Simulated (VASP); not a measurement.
# GaP (P6_3mc) in VASP: a series of runs, part 2 of 2

VASP 6.6.1. The steps go on from the part before.

### Step 5. Relaxation of cell and atoms, r2SCAN

INCAR reads:

```
PREC     = Accurate       # precision mode
ENCUT    = 600            # plane-wave cutoff, eV
EDIFF    = 1E-7           # SCF threshold, eV
ISMEAR   = 0              # smearing method
SIGMA    = 0.03           # smearing width, eV
LREAL    = False          # projectors in reciprocal space
LASPH    = True           # aspherical terms in the spheres
NELM     = 80             # most SCF steps
ALGO     = Normal         # electronic algorithm
ISIF     = 3              # what is computed and relaxed
LWAVE    = False          # write WAVECAR
LCHARG   = False          # write CHGCAR
METAGGA  = R2SCAN         # meta-GGA
LMIXTAU  = True         
IBRION   = 2              # ionic algorithm
NSW      = 90             # ionic steps
EDIFFG   = -0.005         # ionic threshold
KPAR     = 2
```

KPOINTS reads:

```
Automatic mesh
0
Gamma
  9 9 4
```

POSCAR reads:

```
GaP                                     
1.0
    3.8417188846      0.0000000000      0.0000000000
   -1.9208594423      3.3270261483      0.0000000000
    0.0000000000      0.0000000000      6.3329327300
  Ga              P             
     2     2
Direct
     0.6666666699999979    0.3333333300000021    0.5000544899999966
     0.3333333300000021    0.6666666699999979    0.0000544899999966
     0.6666666699999979    0.3333333300000021    0.8739455099999986
     0.3333333300000021    0.6666666699999979    0.3739455099999986
```

Potentials or basis: VASP PAW PBE potentials, release 64 (Ga_d, P).

The run is started by

```bash
$ cat potpaw_PBE.64/Ga_d/POTCAR potpaw_PBE.64/P/POTCAR > POTCAR
$ mpirun -np 2 vasp_std > vasp.out
```

OUTCAR:

```text
PREC = Accurate
   ENCUT = 600
   EDIFF = 1E-7
   ISMEAR = 0
   LREAL = False
   LASPH = True
   NELM = 80
   ISIF = 3
   METAGGA = R2SCAN
   IBRION = 2
   NSW = 90
   EDIFFG = -0.005

 ion  position               nearest neighbor table
   1  0.667  0.333  0.500-   4 2.36   4 2.36   4 2.36   3 2.37
   2  0.333  0.667  0.000-   3 2.36   3 2.36   3 2.36   4 2.37
   3  0.667  0.333  0.874-   2 2.36   2 2.36   2 2.36   1 2.37
   4  0.333  0.667  0.374-   1 2.36   1 2.36   1 2.36   2 2.37

  LATTYP: Found a hexagonal cell.
 ALAT       =     3.8417188846
 C/A-ratio  =     1.6484633364

  Lattice vectors:

 A1 = (   3.8417188846,   0.0000000000,   0.0000000000)
 A2 = (  -1.9208594423,   3.3270261483,   0.0000000000)
 A3 = (   0.0000000000,   0.0000000000,   6.3329327300)

Analysis of symmetry for initial positions (statically):
=====================================================================
 Subroutine PRICEL returns:
 Original cell was already a primitive cell.

 Routine SETGRP: Setting up the symmetry group for a
 hexagonal supercell.

 Subroutine GETGRP returns: Found 12 space group operations
 (whereof  6 operations were pure point group operations)
 out of a pool of 24 trial point group operations.

The static configuration has the point symmetry C_3v.
 The point group associated with its full space group is C_6v.

Analysis of symmetry for dynamics (positions and initial velocities):
=====================================================================
 Subroutine PRICEL returns:
 Original cell was already a primitive cell.

 Routine SETGRP: Setting up the symmetry group for a
 hexagonal supercell.

 Subroutine GETGRP returns: Found 12 space group operations
 (whereof  6 operations were pure point group operations)
 out of a pool of 24 trial point group operations.

The dynamic configuration has the point symmetry C_3v.
 The point group associated with its full space group is C_6v.

 Subroutine INISYM returns: Found 12 space group operations
 (whereof  6 operations are pure point group operations),
 and found     1 'primitive' translations

----------------------------------------------------------------------------------------

                                     Primitive cell

  volume of cell :      80.9444

  direct lattice vectors                    reciprocal lattice vectors
     3.841718885  0.000000000  0.000000000     0.260300150  0.150284361  0.000000000
    -1.920859442  3.327026148  0.000000000     0.000000000  0.300568723  0.000000000
     0.000000000  0.000000000  6.332932730     0.000000000  0.000000000  0.157904725

  length of vectors
     3.841718885  3.841718885  6.332932730     0.300568723  0.300568723  0.157904725

  position of ions in fractional coordinates (direct lattice)
     0.666666670  0.333333330  0.500054490
     0.333333330  0.666666670  0.000054490
     0.666666670  0.333333330  0.873945510
     0.333333330  0.666666670  0.373945510

  ion indices of the primitive-cell ions
   primitive index   ion index
                 1           1
                 2           2
                 3           3
                 4           4

[... 30 lines left out ...]
  0.222222  0.000000  0.000000      6.000000
  0.333333  0.000000  0.000000      6.000000
  0.444444  0.000000  0.000000      6.000000
  0.111111  0.111111  0.000000      6.000000
[... 16 lines left out ...]
  0.333333  0.222222  0.250000     24.000000
  0.333333  0.333333  0.250000      4.000000
 [... further k-points ...]
   k-points           NKPTS =     36   k-points in BZ     NKDIM =     36   number of bands    NBANDS=     22
   number of dos      NEDOS =    301   number of ions     NIONS =      4
   total plane-waves  NPLWV =  55296
   dimension x,y,z NGX =    32 NGY =   32 NGZ =   54
   dimension x,y,z NGXF=    64 NGYF=   64 NGZF=  108
   ions per type =               2   2
   NGX,Y,Z   is equivalent  to a cutoff of  13.85, 13.85, 14.18 a.u.
   NGXF,Y,Z  is equivalent  to a cutoff of  27.70, 27.70, 28.35 a.u.
 SYSTEM =  unknown system
   PREC   = accura    normal or accurate (medium, high low for compatibility)
   ISTART =      0    job   : 0-new  1-cont  2-samecut
   ICHARG =      2    charge: 1-file 2-atom 10-const
   ISPIN  =      1    spin polarized calculation?
   LNONCOLLINEAR =      F non collinear calculations
   LSORBIT =      F    spin-orbit coupling
   LASPH  =      T    aspherical Exc in radial PAW
   ENCUT  =  600.0 eV  44.10 Ry    6.64 a.u.   7.67  7.67 12.65*2*pi/ulx,y,z
   NELM   =     80;   NELMIN=  2; NELMDL= -5     # of ELM steps
   EDIFF  = 0.1E-06   stopping-criterion for ELM
   LREAL  =      F    real-space projection
   EDIFFG = -.5E-02   stopping-criterion for IOM
   NSW    =     90    number of steps for IOM
   IBRION =      2    ionic relax: 0-MD 1-quasi-New 2-CG
   NFREE  =      1    steps in history (QN), initial steepest desc. (CG)
   ISIF   =      3    stress and relaxation
   ISYM   =      2    0-nonsym 1-usesym 2-fastsym
   POTIM  = 0.5000    time-step for ionic-motion
   TEBEG  =    0.0;   TEEND  =   0.0 temperature during run
   PSTRESS=    0.0 pullay stress
   NELECT =      36.0000    total number of electrons
   NUPDOWN=      -1.0000    fix difference up-down
   EMIN   =  10.00;   EMAX   =-10.00  energy-range for DOS
   EFERMI =   0.00;   METHOD = LEGACY
   ISMEAR =     0;   SIGMA  =   0.03  broadening in eV -4-tet -1-fermi 0-gaus
   EFERMI_NEDOS =   21; number of points for ismear=-14 and -15
   IALGO  =     38    algorithm
   IMIX   =      4    mixing-type and parameters
     AMIX     =   0.40;   BMIX     =  1.00
     AMIX_MAG =   1.60;   BMIX_MAG =  1.00
  volume/ion in A,a.u.               =      20.24       136.56
  Fermi-wavevector in a.u.,A,eV,Ry     =   1.249626  2.361451 21.246389  1.561566
  Thomas-Fermi vector in A             =   2.383658
   LORBIT       =      0    0 simple, 1 ext, 2 COOP (PROOUT), +10 PAW based schemes
   METAGGA = R2SCAN    functional components
   LHFCALC =     F    Hartree Fock is set to
   AEXX    =    0.0000 exact exchange contribution
   IVDW    =     0    specifies the selected vdW correction
   LEPSILON=     F    determine dielectric tensor
   LRPA    =     F    only Hartree local field effects (RPA)
 conjugate gradient relaxation of ions
 non-spin polarized calculation
 Gauss-broadening in eV      SIGMA  =   0.03
  energy-cutoff  :      600.00
  volume of cell :       80.94
 maximum number of plane-waves:      2743
 NGX is ok and might be reduce to    32
   NGX = 15   NGY = 15   NGZ = 25

 number of electron      36.0000003 magnetization

 Free energy of the ion-electron system (eV)
  ---------------------------------------------------
  ext. energy  EPLUGINS =         0.00000000
  ---------------------------------------------------
  free energy    TOTEN  =       -42.89153938 eV

  energy without entropy =      -42.89153938  energy(sigma->0) =      -42.89153938

 E-fermi :   4.6952     XC(G=0): -10.5445

 val. band max:        4.5691663857   @ k =   0.0000   0.0000   0.0000
 cond. band min:       6.3029371761   @ k =   0.0000   0.0000   0.0000
 fundamental gap:      1.7337707904
 Fermi energy:         4.6952240171

 k-point     1 :       0.0000    0.0000    0.0000
  band No.  band energies     occupation
      1     -10.6236      2.00000
      2     -10.5299      2.00000
      3     -10.5248      2.00000
      4     -10.5248      2.00000
      5     -10.5087      2.00000
      6     -10.5087      2.00000
[... 589 lines left out ...]
     21       8.5800      0.00000
     22      11.4064      0.00000

 [... further k-points ...]

------------------------ aborting loop because EDIFF is reached ----------------------------------------

  FORCE on cell =-STRESS in cart. coord.  units (eV):
  Direction    XX          YY          ZZ          XY          YZ          ZX
  --------------------------------------------------------------------------------------
  -------------------------------------------------------------------------------------
  Total        0.0040532      0.0040532      0.0189974      0.0000000     -0.0000000      0.0000000
  in kB        0.0802265      0.0802265      0.3760255      0.0000000     -0.0000000      0.0000000
  external PRESSURE =       0.1788262 kB  Pullay stress =       0.0000000 kB

 VOLUME and BASIS-vectors are now :
 -----------------------------------------------------------------------------
  energy-cutoff  :      600.00
  volume of cell :       80.94
      direct lattice vectors                 reciprocal lattice vectors
     3.841718885  0.000000000  0.000000000     0.260300150  0.150284361  0.000000000
    -1.920859442  3.327026148  0.000000000     0.000000000  0.300568723  0.000000000
     0.000000000  0.000000000  6.332932730     0.000000000  0.000000000  0.157904725

 POSITION                                       TOTAL-FORCE (eV/Angst)
 -----------------------------------------------------------------------------------
      1.92086      1.10901      3.16681        -0.000000     -0.000000      0.001810
     -0.00000      2.21802      0.00035         0.000000      0.000000      0.001810
      1.92086      1.10901      5.53464        -0.000000     -0.000000     -0.001810
     -0.00000      2.21802      2.36817        -0.000000      0.000000     -0.001810
 -----------------------------------------------------------------------------------
    total drift:                               -0.000008      0.000005      0.000677

  FREE ENERGIE OF THE ION-ELECTRON SYSTEM (eV)
  ---------------------------------------------------
  free  energy   TOTEN  =       -42.8915393838 eV

  energy  without entropy=      -42.8915393838  energy(sigma->0) =      -42.89153938

 reached required accuracy - stopping structural energy minimisation
```

It took 4.5 min on 2 MPI ranks of Intel Xeon Platinum 8259CL at 2.50GHz (Skylake/Cascade Lake), shared host; peak memory 0.27 GiB.

Results:

```
Free energy             : -42.8915 eV
Pressure after relaxing : 0.0 GPa
Band gap on the k mesh  : 1.73 eV, direct
```

Final structure:
```
Ga P
1.0
     3.84172    0.00000    0.00000
    -1.92086    3.32703    0.00000
     0.00000    0.00000    6.33293
Ga P
2 2
Direct
  0.66667 0.33333 0.50005
  0.33333 0.66667 0.00005
  0.66667 0.33333 0.87395
  0.33333 0.66667 0.37395
```

Levels at points of the mesh, in eV from the valence-band top:
```csv
k point,band 15,band 16,band 17,band 18,band 19,band 20,band 21,band 22
"(0.00, 0.00, 0.00)",-1.30,-0.19,0.00,0.00,1.73,2.36,3.94,3.94
"(0.00, 0.00, 0.50)",-0.73,-0.73,-0.73,-0.73,2.53,2.53,4.74,4.74
```

Caveat: the relaxation stopped at its first step, so nothing moved; the PAW data sets were made with another functional, which shifts forces and pressure a little; an odd mesh through Γ misses points on the zone boundary, where band edges often lie.
